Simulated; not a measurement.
Cell and atoms are relaxed with the symmetry kept. Start:

```cif
data_structure
_symmetry_space_group_name_H-M 'Pm-3m'
_symmetry_Int_Tables_number 221
_cell_length_a 3.8220
_cell_length_b 3.8220
_cell_length_c 3.8220
_cell_angle_alpha 90.000
_cell_angle_beta 90.000
_cell_angle_gamma 90.000
_cell_volume 55.83
loop_
_atom_site_label
_atom_site_type_symbol
_atom_site_symmetry_multiplicity
_atom_site_Wyckoff_symbol
_atom_site_fract_x
_atom_site_fract_y
_atom_site_fract_z
_atom_site_occupancy
Ti1 Ti 1 a 0.00000 0.00000 0.00000 1
Rh1 Rh 3 c 0.00000 0.50000 0.50000 1
```

Theory: DFT PBE, scalar-relativistic, plane waves, PAW.

Settings: cutoff 420 eV, Γ-centred mesh 12×12×12 on the computed 4-atom cell, Gaussian smearing of 0.10 eV; no spin polarisation.

Q: What does it relax to?

A: The volume rises by 0.29 Å³/atom to 14.25 Å³/atom, and the energy falls by 4.4 meV/atom. Final structure:
```
CELL_PARAMETERS angstrom
3.84840 0.00000 0.00000
0.00000 3.84840 0.00000
0.00000 0.00000 3.84840
ATOMIC_POSITIONS crystal
Ti 0.00000 0.00000 0.00000
Rh 0.00000 0.50000 0.50000
Rh 0.50000 0.00000 0.50000
Rh 0.50000 0.50000 0.00000
```

Course of the relaxation (steps run on the plane waves of an earlier cell, and the basis is chosen afresh near the end, so energy and pressure can step there; trial steps that raised the energy were taken back; energies are free energies):

```json
{"step": "1", "E − E_final (meV/atom)": "4.4", "P (GPa)": "5.00", "V (Å³/atom)": "13.96"}
{"step": "2", "E − E_final (meV/atom)": "3.0", "P (GPa)": "-3.59", "V (Å³/atom)": "14.48"}
{"step": "3", "E − E_final (meV/atom)": "0.2", "P (GPa)": "-0.15", "V (Å³/atom)": "14.26"}
{"step": "4", "E − E_final (meV/atom)": "0.2", "P (GPa)": "0.00", "V (Å³/atom)": "14.25"}
{"step": "5", "E − E_final (meV/atom)": "0.0", "P (GPa)": "0.00", "V (Å³/atom)": "14.25"}
```

Spin polarisation was left out, and a magnetic state may lie lower.

Timing: a run of the PBE cell relaxation behind this (4 atoms in its input) needed 27 s on one thread of Intel Xeon Platinum 8559C (Emerald Rapids). Command: `dft run input.yaml --threads 1 --pin off --max-ram 2560MiB --backend cpu --events-out ev --progress --plain --runs-dir out`. The host was shared, and the program was a development build.
